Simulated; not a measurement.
# NbN (P-6m2): one cell, many starting occupations (series 2)

Task: map the metastable states of NbN (P-6m2) by varying the start. Cell and atoms stay fixed.

Method: DFT LDA without U, plane waves, PAW.

### 1 The system as given

It takes space group P-6m2 (No. 187, hexagonal). The conventional cell has a = 2.940 Å, b = 2.940 Å, c = 2.790 Å, α = 90.00°, β = 90.00°, γ = 120.00°. Around Nb (site symmetry -6m2) lie 6 N at 2.20 Å. Around N (site symmetry -6m2) lie 6 Nb at 2.20 Å.

Coordinates:

```
Nb N
1.0
     2.94000    0.00000    0.00000
    -1.47000    2.54611    0.00000
     0.00000    0.00000    2.79000
Nb N
1 1
Direct
  0.00000 0.00000 0.50000
  0.66667 0.33333 0.00000
```

Magnetic order typed: ferromagnetic.

The runs: random orbitals: single harmonics, second filling; random orbitals: fully mixed, first filling; random orbitals: single harmonics, first filling; random orbitals: fully mixed, one electron fewer; random orbitals: drawn by pairs, second filling.

An earlier series on this cell reached its lowest free state from «from atoms, default search», perhaps among other starts (it ended without moments).

### 2 Random orbitals: single harmonics, second filling

File input.yaml:

```yaml
crystal:
  lattice:
    - [2.93999649, 0.0, 0.0]
    - [-1.46999825, 2.54611165, 0.0]
    - [0.0, 0.0, 2.7899986]
  atoms:
    - { symbol: Nb, position: [0.0, 0.0, 0.5], spin: 0.3 }
    - { symbol: "N", position: [0.6666666667, 0.3333333333, 0.0] }
basis:
  ecutwfc: 420
  ecutrho_ratio: 4
kpoints:
  mp_grid: { grid: [7, 7, 7] }
hamiltonian:
  xc: lda
  hubbard:
    sites:
      - { site: 0, l: d, u_eff: 0.0, starting_ns: [{ spin: up, occupation_matrix: s0up }, { spin: down, occupation_matrix: s0down }] }
    occupation_matrices:
      s0up:
        matrix:
          - [0.97, 0.0, 0.0, 0.0, 0.0]
          - [0.0, 0.02, 0.0, 0.0, 0.0]
          - [0.0, 0.0, 0.02, 0.0, 0.0]
          - [0.0, 0.0, 0.0, 0.02, 0.0]
          - [0.0, 0.0, 0.0, 0.0, 0.02]
      s0down:
        matrix:
          - [0.02, 0.0, 0.0, 0.0, 0.0]
          - [0.0, 0.97, 0.0, 0.0, 0.0]
          - [0.0, 0.0, 0.02, 0.0, 0.0]
          - [0.0, 0.0, 0.0, 0.02, 0.0]
          - [0.0, 0.0, 0.0, 0.0, 0.02]
    ns_hold: until_converged
scf:
  occupations: { method: gaussian, width: 0.05 }
  lower_state_search: "off"
  max_iter: 150
output:
  forces: true
  stress: true
  eigenvalues: true
  populations: true
  hubbard: { sites: [{ site: 0, l: d }] }
magnetization:
  spin_polarized: true
```

The typed matrices put 0.97 on the chosen orbitals and 0.02 on the others, and are held until the SCF converges, then released.

Launch:

```sh
dft run input.yaml --threads 2 --pin off --max-ram 3072MiB --backend cpu --events-out ev --progress --plain --runs-dir out
```

Standard output (excerpt; [...] marks lines left out):

```text
Warning: crystal.symmetry: narrowed to the stabiliser of the occupation matrices — unitary ops 12 → 4; lowered by the specified shell (site 0, l: d); largest admitted image defect 1.9e-9, smallest excluded 7.1e-1 — at a splitting's scale: the group the occupation matrices' own texture admits
Warning: RAYON_NUM_THREADS=2 ignored (pool sized by the plan → 2); use --threads N
Nb: projections on atomic orbitals take those of the free atom [Ar 3d10] 4s2 4p6 4d4 5s1, of charge +0.00 (hamiltonian.pseudopotentials.projection_atoms); the dataset's partial waves leave at most 4.9e-6 of an orbital's norm unspanned inside its sphere
N: projections on atomic orbitals take those of the free atom [He] 2s2 2p3, of charge +0.00 (hamiltonian.pseudopotentials.projection_atoms); the dataset's partial waves leave at most 9.3e-9 of an orbital's norm unspanned inside its sphere
[...]
Pseudopotentials: kind: paw
Pseudopotential: Nb, paw, valence charge 13, recommended cutoff 420 eV (normal), Nb.paw
Pseudopotential: N, paw, valence charge 5, recommended cutoff 420 eV (normal), N.paw
Functional definition: SPW92
[...]
Crystal: 2 atoms, lattice volume = 20.885 Å³
Basis set: ecut = 420 eV, 405 PW (Γ)
Bands: 14, of which v1, the nominal top of the filled ones, is band 9 counted from 1 (8 counted from 0)
Symmetry: 4 space group operations
k-points: 64 of 343 (time reversal used)
[...]
Starting moments: Σ|m| = 0.3 μB on 1 of 2 sites
[...]
SCF iter   1: F=—  HF=-4803.735436 eV  |F-HF|=—  |Δ(HF+E_count)|=         —  Δρ=1.25e-1 (↑1.21e-1 ↓1.25e-1)  dr2=1.26e1  dr2_m=5.04e-1  M=0.000 μB ∫|m|=1.119 μB  β_m=0.30  ethr=3.10e-3  ⟨swp⟩=5.2  Hψ=8877  notcnv=0
[...]
spin-set hold released at iteration 8 (site moments contracting): the magnetisation degrees of freedom join the quasi-Newton model from the next iteration; the mixer history was flushed
[...]
WARN: the starting moments were not kept: the SCF closed with an absolute magnetisation of 4.5e-7 μB, where they sum to 0.3 μB in size (1 site). That is at most 0.1 of that sum. Measured as dr2_m measures the in/out step, that magnetisation stands 7.4e-14 eV from none, at or under the [...]
WARN: hamiltonian.hubbard: on 2 of 2 specified blocks the occupation matrix of this SCF's result fails the test of the specified filling. At site 0 ↑ (sites count from 0 in the list of atoms of the cell that this SCF solves) the least filled combination of the orbitals specified full has [...]
E sigma→0 (E₀):  -4819.209623 eV
Entropy (-TS):   -0.000001 eV (-0.001 meV/atom)
Fermi energy:    19.712303 eV
[...]
--- Specified on-site occupations, and those of the state reported ---
  electrons in the specified blocks: 2.1000 specified, 3.9706 found
  site 0 (l=d) ↓: largest change of an orbital's occupation 0.6664; electrons 1.0500 specified, 1.9853 found; spectral distance 0.8490
  site 0 (l=d) ↑: largest change of an orbital's occupation 0.4631; electrons 1.0500 specified, 1.9853 found; spectral distance 0.8490
--- Forces (eV/Å), atoms counted from 1 ---
  atom   1  Nb     0.00000000    -0.00000077    -0.00000000
  atom   2  N     -0.00000000     0.00000120    -0.00000000
[...]
--- Stress (GPa, compression-positive) ---
       -2.926090      -0.000000       0.000000
       -0.000000      -2.926078      -0.000000
        0.000000      -0.000000      13.653688
  P = ⅓ Tr σ = 2.6005 GPa (26.005 kbar)
--- Band table (eV; the first three rows and the last of 128) ---
  k-point 0 ↑: bands = ["-35.6978", "-11.3686", "-11.2504", "-11.2504", "2.8915", "14.9966", "14.9966", "15.6060", "17.3616", "23.0140", "23.0140", "23.1194", "23.2811", "23.2811"]
[...]
Occupation matrices written to <dir>
--- Löwdin populations: 2 sites ---
  site symbol       q [e]    m [muB]
     0     Nb     12.3651    -0.0000
     1      N      5.5619     0.0000
  spilling = 0.004058 (of n_electrons = 18.000000)
--- Occupation matrices: 1 shell (run DFT+U table (all-electron-ortho-atomic); ε = 2.00e-2, provisional) ---
  Nb0 d_4D: site group D3h (-6m2)
  Nb0 d_4D up     Tr n = 1.9853  λ = 0.304 0.304 0.436 0.436 0.507  [2× xz 0.50 E''(1.00) | 2× x2-y2 0.50 E'(1.00) | z2 1.00 A1'(1.00)]
  Nb0 d_4D dn     Tr n = 1.9853  λ = 0.304 0.304 0.436 0.436 0.507  [2× xz 0.50 E''(1.00) | 2× x2-y2 0.50 E'(1.00) | z2 1.00 A1'(1.00)]
  specified occupation → Nb0 d_4D up: matrix, ‖Δ‖_F = 0.8490, Tr Δ = -0.9353, displaced = 0.9308, d_λ = 0.8490; orbital distance = 0.0000
  specified occupation → Nb0 d_4D dn: matrix, ‖Δ‖_F = 1.0521, Tr Δ = -0.9353, displaced = 1.1340, d_λ = 0.8490; orbital distance = 1.4142
  Tr n, λ and their labels are of the run-group-symmetrised matrices; stabiliser: 24 of 24 elements of G0×{1,Θ} (closed), max defect 1.9e-7 at τ = 4.2e-3
```

Wall time 7.5 s (2 threads of Arm Neoverse V2, shared host); peak memory 0.31 GiB.

Result: no gap, pressure 2.6 GPa, no moment over 0.05 μB in any sphere, largest force component 0.00 eV/Å, 4 symmetry operations imposed. The program reports that the typed filling wasn't kept.

The shells' filling, with natural orbitals sorted by occupation:

```tsv
shell	channel	electrons	over 0.8	0.2 to 0.8	under 0.2
Nb 4d (atom 1)	up	1.99	0	5	0
Nb 4d (atom 1)	down	1.99	0	5	0
```

### 3 Random orbitals: fully mixed, first filling

Changes to input.yaml since step 2:

```diff
@@ -6,3 +6,3 @@
   atoms:
-    - { symbol: Nb, position: [0.0, 0.0, 0.5], spin: 0.3 }
+    - { symbol: Nb, position: [0.0, 0.0, 0.5], spin: 2.0 }
     - { symbol: "N", position: [0.6666666667, 0.3333333333, 0.0] }
@@ -21,7 +21,7 @@
         matrix:
-          - [0.97, 0.0, 0.0, 0.0, 0.0]
-          - [0.0, 0.02, 0.0, 0.0, 0.0]
-          - [0.0, 0.0, 0.02, 0.0, 0.0]
-          - [0.0, 0.0, 0.0, 0.02, 0.0]
-          - [0.0, 0.0, 0.0, 0.0, 0.02]
+          - [0.1513, -0.0029, -0.20798, 0.16827, 0.18951]
+          - [-0.0029, 0.0703, -0.14424, -0.15245, -0.03471]
+          - [-0.20798, -0.14424, 0.7904, 0.17406, -0.20977]
+          - [0.16827, -0.15245, 0.17406, 0.67592, 0.33322]
+          - [0.18951, -0.03471, -0.20977, 0.33322, 0.31207]
       s0down:
@@ -29,3 +29,3 @@
           - [0.02, 0.0, 0.0, 0.0, 0.0]
-          - [0.0, 0.97, 0.0, 0.0, 0.0]
+          - [0.0, 0.02, 0.0, 0.0, 0.0]
           - [0.0, 0.0, 0.02, 0.0, 0.0]
```

The typed matrices are held until the SCF converges, then released.

Launch:

```sh
dft run input.yaml --threads 2 --pin off --max-ram 3072MiB --backend cpu --events-out ev --progress --plain --runs-dir out
```

Standard output (excerpt; [...] marks lines left out):

```text
Warning: crystal.symmetry: narrowed to the stabiliser of the occupation matrices — unitary ops 12 → 1; lowered by the specified shell (site 0, l: d); largest admitted image defect 4.4e-16, smallest excluded 4.2e-1 — at a splitting's scale: the group the occupation matrices' own texture admits
Warning: RAYON_NUM_THREADS=2 ignored (pool sized by the plan → 2); use --threads N
Nb: projections on atomic orbitals take those of the free atom [Ar 3d10] 4s2 4p6 4d4 5s1, of charge +0.00 (hamiltonian.pseudopotentials.projection_atoms); the dataset's partial waves leave at most 4.9e-6 of an orbital's norm unspanned inside its sphere
N: projections on atomic orbitals take those of the free atom [He] 2s2 2p3, of charge +0.00 (hamiltonian.pseudopotentials.projection_atoms); the dataset's partial waves leave at most 9.3e-9 of an orbital's norm unspanned inside its sphere
[...]
[... 4 set-up lines as earlier in the session ...]
[...]
Crystal: 2 atoms, lattice volume = 20.885 Å³
Basis set: ecut = 420 eV, 405 PW (Γ)
Bands: 14, of which v1, the nominal top of the filled ones, is band 9 counted from 1 (8 counted from 0)
[...]
WARN: the starting moments were not kept: the SCF closed with an absolute magnetisation of 5.2e-7 μB, where they sum to 2 μB in size (1 site). That is at most 0.1 of that sum. Measured as dr2_m measures the in/out step, that magnetisation stands 7.2e-14 eV from none, at or under the [...]
WARN: hamiltonian.hubbard: on 2 of 2 specified blocks the occupation matrix of this SCF's result fails the test of the specified filling. At site 0 ↑ (sites count from 0 in the list of atoms of the cell that this SCF solves) the least filled combination of the orbitals specified full has [...]
  atom   2  N     -0.00000000    -0.00000023    -0.00000025
[...]
--- Stress (GPa, compression-positive) ---
       -2.926069       0.000005      -0.000000
        0.000005      -2.926082      -0.000000
       -0.000000      -0.000000      13.653708
  P = ⅓ Tr σ = 2.6005 GPa (26.005 kbar)
--- Band table (eV; the first three rows and the last of 344) ---
  k-point 0 ↑: bands = ["-35.6978", "-11.3686", "-11.2504", "-11.2504", "2.8915", "14.9966", "14.9966", "15.6060", "17.3616", "23.0140", "23.0140", "23.1194", "23.2811", "23.2811"]
[...]
Occupation matrices written to <dir>
--- Löwdin populations: 2 sites ---
  site symbol       q [e]    m [muB]
     0     Nb     12.3651     0.0000
     1      N      5.5619    -0.0000
  spilling = 0.004058 (of n_electrons = 18.000000)
--- Occupation matrices: 1 shell (run DFT+U table (all-electron-ortho-atomic); ε = 2.00e-2, provisional) ---
  Nb0 d_4D: site group D3h (-6m2)
  Nb0 d_4D up     Tr n = 1.9853  λ = 0.304 0.304 0.436 0.436 0.507  [2× xz 0.50 E''(1.00) | 2× x2-y2 0.50 E'(1.00) | z2 1.00 A1'(1.00)]
  Nb0 d_4D dn     Tr n = 1.9853  λ = 0.304 0.304 0.436 0.436 0.507  [2× xz 0.50 E''(1.00) | 2× x2-y2 0.50 E'(1.00) | z2 1.00 A1'(1.00)]
  specified occupation → Nb0 d_4D up: matrix, ‖Δ‖_F = 1.0803, Tr Δ = +0.0147, displaced = 1.1697, d_λ = 0.9131; orbital distance = 1.4919
  specified occupation → Nb0 d_4D dn: matrix, ‖Δ‖_F = 0.8622, Tr Δ = -1.8853, displaced = 0.9427, d_λ = 0.8622; orbital distance = 0.0000
  Tr n, λ and their labels are of the run-group-symmetrised matrices; stabiliser: 24 of 24 elements of G0×{1,Θ} (closed), max defect 2.8e-7 at τ = 4.2e-3
```

It took 23 s on 2 threads of Arm Neoverse V2, shared host; peak memory 0.41 GiB.

It ends with no gap, pressure 2.6 GPa, no moment over 0.05 μB in any sphere, largest force component 0.00 eV/Å, 1 symmetry operation imposed. The program reports that the typed filling wasn't kept.

The shells' filling, with natural orbitals sorted by occupation:

```tsv
shell	channel	electrons	over 0.8	0.2 to 0.8	under 0.2
Nb 4d (atom 1)	up	1.99	0	5	0
Nb 4d (atom 1)	down	1.99	0	5	0
```

### 4 Random orbitals: single harmonics, first filling

Changes to input.yaml since step 3:

```diff
@@ -21,7 +21,7 @@
         matrix:
-          - [0.1513, -0.0029, -0.20798, 0.16827, 0.18951]
-          - [-0.0029, 0.0703, -0.14424, -0.15245, -0.03471]
-          - [-0.20798, -0.14424, 0.7904, 0.17406, -0.20977]
-          - [0.16827, -0.15245, 0.17406, 0.67592, 0.33322]
-          - [0.18951, -0.03471, -0.20977, 0.33322, 0.31207]
+          - [0.97, 0.0, 0.0, 0.0, 0.0]
+          - [0.0, 0.02, 0.0, 0.0, 0.0]
+          - [0.0, 0.0, 0.02, 0.0, 0.0]
+          - [0.0, 0.0, 0.0, 0.02, 0.0]
+          - [0.0, 0.0, 0.0, 0.0, 0.97]
       s0down:
```

The typed matrices put 0.97 on the chosen orbitals and 0.02 on the others, and are held until the SCF converges, then released.

Launch:

```sh
dft run input.yaml --threads 2 --pin off --max-ram 3072MiB --backend cpu --events-out ev --progress --plain --runs-dir out
```

Standard output (excerpt; [...] marks lines left out):

```text
Warning: crystal.symmetry: narrowed to the stabiliser of the occupation matrices — unitary ops 12 → 4; lowered by the specified shell (site 0, l: d); largest admitted image defect 3.7e-9, smallest excluded 7.1e-1 — at a splitting's scale: the group the occupation matrices' own texture admits
Warning: RAYON_NUM_THREADS=2 ignored (pool sized by the plan → 2); use --threads N
Nb: projections on atomic orbitals take those of the free atom [Ar 3d10] 4s2 4p6 4d4 5s1, of charge +0.00 (hamiltonian.pseudopotentials.projection_atoms); the dataset's partial waves leave at most 4.9e-6 of an orbital's norm unspanned inside its sphere
N: projections on atomic orbitals take those of the free atom [He] 2s2 2p3, of charge +0.00 (hamiltonian.pseudopotentials.projection_atoms); the dataset's partial waves leave at most 9.3e-9 of an orbital's norm unspanned inside its sphere
[...]
[... 4 set-up lines as earlier in the session ...]
[...]
Crystal: 2 atoms, lattice volume = 20.885 Å³
Basis set: ecut = 420 eV, 405 PW (Γ)
Bands: 14, of which v1, the nominal top of the filled ones, is band 9 counted from 1 (8 counted from 0)
[...]
WARN: the starting moments were not kept: the SCF closed with an absolute magnetisation of 7.5e-7 μB, where they sum to 2 μB in size (1 site). That is at most 0.1 of that sum. Measured as dr2_m measures the in/out step, that magnetisation stands 1.4e-13 eV from none, at or under the [...]
WARN: hamiltonian.hubbard: on 2 of 2 specified blocks the occupation matrix of this SCF's result fails the test of the specified filling. At site 0 ↑ (sites count from 0 in the list of atoms of the cell that this SCF solves) the least filled combination of the orbitals specified full has [...]
  atom   2  N      0.00000000    -0.00000113    -0.00000000
[...]
--- Stress (GPa, compression-positive) ---
       -2.926070      -0.000000       0.000000
       -0.000000      -2.926064      -0.000000
        0.000000      -0.000000      13.653700
  P = ⅓ Tr σ = 2.6005 GPa (26.005 kbar)
--- Band table (eV; the first three rows and the last of 128) ---
  k-point 0 ↑: bands = ["-35.6978", "-11.3686", "-11.2504", "-11.2504", "2.8915", "14.9966", "14.9966", "15.6060", "17.3616", "23.0140", "23.0140", "23.1194", "23.2811", "23.2811"]
[...]
Occupation matrices written to <dir>
--- Löwdin populations: 2 sites ---
  site symbol       q [e]    m [muB]
     0     Nb     12.3651    -0.0000
     1      N      5.5619     0.0000
  spilling = 0.004058 (of n_electrons = 18.000000)
--- Occupation matrices: 1 shell (run DFT+U table (all-electron-ortho-atomic); ε = 2.00e-2, provisional) ---
  Nb0 d_4D: site group D3h (-6m2)
  Nb0 d_4D up     Tr n = 1.9853  λ = 0.304 0.304 0.436 0.436 0.507  [2× xz 0.50 E''(1.00) | 2× x2-y2 0.50 E'(1.00) | z2 1.00 A1'(1.00)]
  Nb0 d_4D dn     Tr n = 1.9853  λ = 0.304 0.304 0.436 0.436 0.507  [2× xz 0.50 E''(1.00) | 2× x2-y2 0.50 E'(1.00) | z2 1.00 A1'(1.00)]
  specified occupation → Nb0 d_4D up: matrix, ‖Δ‖_F = 0.9131, Tr Δ = +0.0147, displaced = 0.9902, d_λ = 0.9131; orbital distance = 0.7071
  specified occupation → Nb0 d_4D dn: matrix, ‖Δ‖_F = 0.8622, Tr Δ = -1.8853, displaced = 0.9427, d_λ = 0.8622; orbital distance = 0.0000
  Tr n, λ and their labels are of the run-group-symmetrised matrices; stabiliser: 24 of 24 elements of G0×{1,Θ} (closed), max defect 4.0e-7 at τ = 4.2e-3
```

Run time: 8.1 s. Hardware: 2 threads of Arm Neoverse V2, shared host; peak memory 0.31 GiB.

Result: no gap, pressure 2.6 GPa, no moment over 0.05 μB in any sphere, largest force component 0.00 eV/Å, 4 symmetry operations imposed. The program reports that the typed filling wasn't kept.

The shells' filling, with natural orbitals sorted by occupation:

```tsv
shell	channel	electrons	over 0.8	0.2 to 0.8	under 0.2
Nb 4d (atom 1)	up	1.99	0	5	0
Nb 4d (atom 1)	down	1.99	0	5	0
```

(Part 1 of 2 ends here.)
